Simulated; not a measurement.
**TeH2O4, one structure, two calculations**

Cell: a computed structure from the Materials Project (it need not be an observed phase), taken as it stands.

Space group Pc (No. 7); a = 5.9490, b = 4.9704, c = 5.2657 Å, β = 112.28°.

```
site  Wyckoff  site symmetry       x       y       z
  Te       2a              1  0.0020  0.2505  0.4749
  H3       2a              1  0.6208  0.0733  0.4949
  H4       2a              1  0.3808  0.5145  0.2481
  O7       2a              1  0.6693  0.1188  0.3394
  O8       2a              1  0.3321  0.6161  0.0736
 O11       2a              1  0.1120  0.9377  0.3257
 O12       2a              1  0.8949  0.4320  0.1211
```

One atom of each set is listed.

First run. Computed with an electronic-structure code: DFT, PBE, plane waves and PAW, scalar-relativistic, 420 eV cutoff, Γ-centred 4×5×5 k-points, Fermi–Dirac smearing 0.02 eV.

| site | V_zz (10²¹ V/m²) | η |
| --- | --- | --- |
| Te | -9.63 | 0.24 |
| H3 | 3.38 | 0.13 |
| H4 | 3.42 | 0.12 |
| O7 | -14.51 | 0.75 |
| O8 | -14.46 | 0.73 |
| O11 | 15.38 | 0.63 |
| O12 | 15.26 | 0.62 |

Second run. The same atoms and settings, except that the functional is r2SCAN and the cutoff is 500 eV.

Q: What does the second run give?

A: 

```tsv
site	V_zz	η	change of V_zz
Te	-10.14	0.27	-0.51
H3	3.29	0.14	-0.09
H4	3.33	0.13	-0.09
O7	-14.92	0.75	-0.41
O8	-14.85	0.73	-0.39
O11	15.70	0.62	+0.32
O12	15.55	0.61	+0.29
```

The largest change of V_zz is on Te, from -9.63 to -10.14. In per cent, |V_zz| changes by +5 on Te, -3 on H, +2 to +3 on O (all sites that start above 0.5).

Without spin–orbit coupling the gradients at and beside Te can be off by some per cent, at some sites by more.
For the second run: At this cell the r2SCAN pressure is -6 GPa, so with r2SCAN the cell would shrink if it were relaxed. The entry's cell may itself be off. The largest force is 0.6 eV/Å, so the atoms aren't at the calculated equilibrium and relaxing them would move these values.

Of two timed runs behind this (inputs of 14 atoms), the shorter took 17 s of wall time and the longer 24 s, on one thread of AMD EPYC 9R45 (Zen 5). Launch command: `dft run input.yaml --threads 1 --pin off --max-ram 2560MiB --backend cpu --events-out ev --progress --plain --runs-dir out`. The hosts were shared, and the program was a development build.
